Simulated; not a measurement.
SiOs:

```
Os Si
1.0
     2.93779    0.00000    0.00000
     0.00000    2.93779    0.00000
     0.00000    0.00000    2.93779
Os Si
1 1
Cartesian
  0.0000 0.0000 0.0000
  1.4689 1.4689 1.4689
```

The cell comes from a database or a generator and needn't be the stable form of this composition.

- Program: an electronic-structure code
- Task: relaxation of cell and atoms
- Functional: BLYP
- Potentials or basis: all-electron LAPW, scalar-relativistic
- Basis error allowed: 0.001 eV/atom
- k mesh: 9 × 9 × 9
- Occupations: fermi-dirac, width 0.05 eV
- Spin: no spin polarisation

At the start: volume 12.68 Å³/atom.

**Question.** How do energy, volume and symmetry change on relaxing?

**Answer.** Over 5 steps the energy falls by 47.9 meV/atom and the volume is 13.55 Å³/atom (+6.9 %); space group Pm-3m (No. 221, to 0.05 Å).

The path:
```csv
step,energy change (eV),largest force (eV/Å),volume (Å³)
1,0.0000,0.0000,25.35
2,-0.0877,0.0000,27.65
3,-0.0957,0.0000,27.16
4,-0.0958,0.0000,27.09
5,-0.0958,0.0000,27.09
```

Final structure:
```
Os Si
1.0
     3.00342    0.00000    0.00000
     0.00000    3.00342    0.00000
     0.00000    0.00000    3.00342
Os Si
1 1
Direct
  0.00000 0.00000 0.00000
  0.50000 0.50000 0.50000
```

Timing: the BLYP cell relaxation behind this (2 atoms in its input) took 11 s on one thread of AMD EPYC 9B45 (Zen 5), with a peak memory of 0.36 GiB. Command: `dft run input.yaml --threads 1 --pin off --max-ram 3072MiB --backend cpu --events-out ev --progress --plain --runs-dir out`. The host was shared, so the time is rough. The program was a development build.
